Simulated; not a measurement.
EuMg2Bi2:

```
CELL_PARAMETERS angstrom
4.77160 0.00000 0.00000
-2.38580 4.13233 0.00000
0.00000 0.00000 7.83650
ATOMIC_POSITIONS crystal
Bi 0.33333 0.66667 0.75008
Bi 0.66667 0.33333 0.24992
Eu 0.00000 0.00000 0.00000
Mg 0.33333 0.66667 0.37240
Mg 0.66667 0.33333 0.62760
```

Program: an electronic-structure code. Alike in all runs: task single point; level PBE; potentials or basis built-in PAW; spin collinear, ferromagnetic start; cell as given; k mesh 6 × 6 × 3; cutoff (eV) 420; smearing fermi-dirac 0.05 eV.

Order these runs on this cell by their pressure, lowest first.
A. fixed moment (μB) 14.0
B. fixed moment (μB) 5.2
C. fixed moment (μB) 10.5

B (1.0 GPa), C (3.9 GPa), A (9.3 GPa).

Caveats: the total moment is fixed, so each spin has its own Fermi level; the thresholds are loose for stress.

Run times: 3 timed runs behind this (PBE single point; inputs of 5 atoms) took 19 to 28 s of wall time each, on 2 threads of Arm Neoverse N1. The hosts were shared, and the program was a development build.
